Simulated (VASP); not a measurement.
Runs of VASP 6.6.1 on InAs. The structure is hexagonal, space group P6_3mc (No. 186). The conventional cell has a = 4.311 Å, b = 4.311 Å, c = 7.089 Å, α = 90.00°, β = 90.00°, γ = 120.00°. In (site symmetry 3m) is surrounded by 4 As at 2.64 to 2.65 Å. Around As (site symmetry 3m) lie 4 In at 2.64 to 2.65 Å. Measurements of this composition are mostly on another form, of space group No. 216.

```tsv
level	gap on the mesh (eV)	pressure (GPa)	relaxed volume (Å³/atom)
optPBE-vdW	none	0.0	30.05
BEEF-vdW	none	0.0	30.27
vdW-DF-cx	none	0.0	(b)
vdW-DF	none	0.0	(a)
vdW-DF2	none	0.0	32.45
```

Alike in all rows: task relaxation of cell and atoms; potentials or basis VASP PAW PBE potentials, release 64 (In_d, As); no spin polarisation; cell relaxed; k mesh 7 × 7 × 4; cutoff (eV) 600; smearing fermi-dirac 0.05 eV.

Question: Fill in the values left out.

Answer: (a) 31.18; (b) 28.57.

Caveats: the PAW data sets were made with another functional, which shifts forces and pressure a little; this crystal is a semiconductor, whose small gap the functional closes, so the metal is an error of the method.

A k mesh can miss the band edges, and the runs leave out spin-orbit coupling on As, In.

A gap of «none» marks a metal or a gap under the smearing width.

Wall-clock times with 4 atoms in the input: vdW-DF-cx cell relaxation, 5.7 min; vdW-DF cell relaxation, 6.1 min; vdW-DF2 cell relaxation, 10 min; optPBE-vdW cell relaxation, 11 min; BEEF-vdW cell relaxation, 17 min. They ran on one MPI rank of Intel Xeon Platinum 8488C (Sapphire Rapids). The times give a sense of scale, and aren't a controlled comparison. The hosts were shared with other jobs.
